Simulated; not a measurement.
NaHg2 under strain

Theory: DFT PBEsol, scalar-relativistic, plane waves, PAW. Settings: 420 eV cutoff, 12×12×16 k-mesh, Gaussian smearing of 0.10 eV, no spin polarisation.

Starting point, cell and atoms relaxed:

```
CELL_PARAMETERS angstrom
5.05224 0.00000 0.00000
-2.52612 4.37536 0.00000
0.00000 0.00000 3.15674
ATOMIC_POSITIONS crystal
Na 0.00000 0.00000 0.00000
Hg 0.33333 0.66667 0.50000
Hg 0.66667 0.33333 0.50000
```

Deformation: biaxial strain in the a-b plane, with the length and tilt of c and the atoms relaxed, all within the symmetry that the strain leaves. Energies are extrapolated to zero smearing. On this cell's mesh the reference holds a stress of up to 0.14 GPa.

Spin–orbit coupling is left out, which can shift energies with elements as heavy as these.

```tsv
strain (%)	ΔE (meV/atom)	a (Å)	b (Å)	c (Å)
-4.5	26.5	4.825	4.825	3.323
-3.0	10.3	4.901	4.901	3.263
-1.5	2.3	4.976	4.976	3.218
+0.0	0.0	5.052	5.052	3.157
+1.5	2.6	5.128	5.128	3.128
+3.0	10.6	5.204	5.204	3.111
+4.5	22.6	5.280	5.280	3.094
```

What stiffness (1/V) d²E/dε² at zero strain does a cubic fit over all points give?

A cubic fit gives (1/V) d²E/dε² = 168 GPa at zero strain (twice the biaxial modulus).

How does the free axis c answer a small strain?

Between the innermost points its strain is -0.95 times the applied one.

Wall times with 3 atoms in the input, where recorded: PBEsol single point, 17 s on one thread of Arm Neoverse V1; PBEsol cell relaxation (6 runs), 32 to 74 s each on one thread of Intel Xeon Platinum 8259CL (Skylake/Cascade Lake). The times give a sense of scale, and aren't a controlled comparison. The hosts were shared, and the program was a development build.
